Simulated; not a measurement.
**CoO: the effect of functional**

Crystal: CoO.

```
Co O
1.0
     1.56951    0.90616    2.51408
    -1.56951    0.90616    2.51408
     0.00000   -1.81232    2.51408
Co O
1 1
Direct
  0.99898 0.99898 0.99898
  0.75102 0.75102 0.75102
```

Measurements of this composition are mostly on another form, of space group No. 225.

The cell isn't the ideal one: volume scaled by 0.94.

Alike in all runs:

```yaml
Program: an electronic-structure code
Task: single point
Potentials_or_basis: all-electron LAPW, scalar-relativistic
Basis_error_allowed: 0.001 eV/atom
k_mesh: 10 × 10 × 10
Occupations: fermi-dirac, width 0.05 eV
Spin: collinear spin, ferromagnetic start
Starting_moments: "[2.0, 0.0] μB"
```

Task: One run gave: pressure -13.9 GPa; moment 1.89 μB. Which functional did it use?
A. LDA
B. PBEsol
C. r2SCAN

Result: A.

```tsv
functional	cutoff	pressure (GPa)	moment (μB)
LDA	475 eV (chosen from the basis error)	-13.9	1.89
PBEsol	476 eV (chosen from the basis error)	-2.0	2.39
r2SCAN	476 eV (chosen from the basis error)	14.6	2.94
```

Caveats: a cell with one magnetic atom can't hold antiferromagnetic order, which such compounds often take.

Wall time of the runs with 2 atoms in the input: PBEsol single point, 59 s on 2 threads of Arm Neoverse V1; LDA single point, 69 s on 2 threads of Arm Neoverse V2; r2SCAN single point, 71 s on 2 threads of Arm Neoverse V2. Each time covers all that its run computed. The hosts were shared with other jobs. The program was a development build.
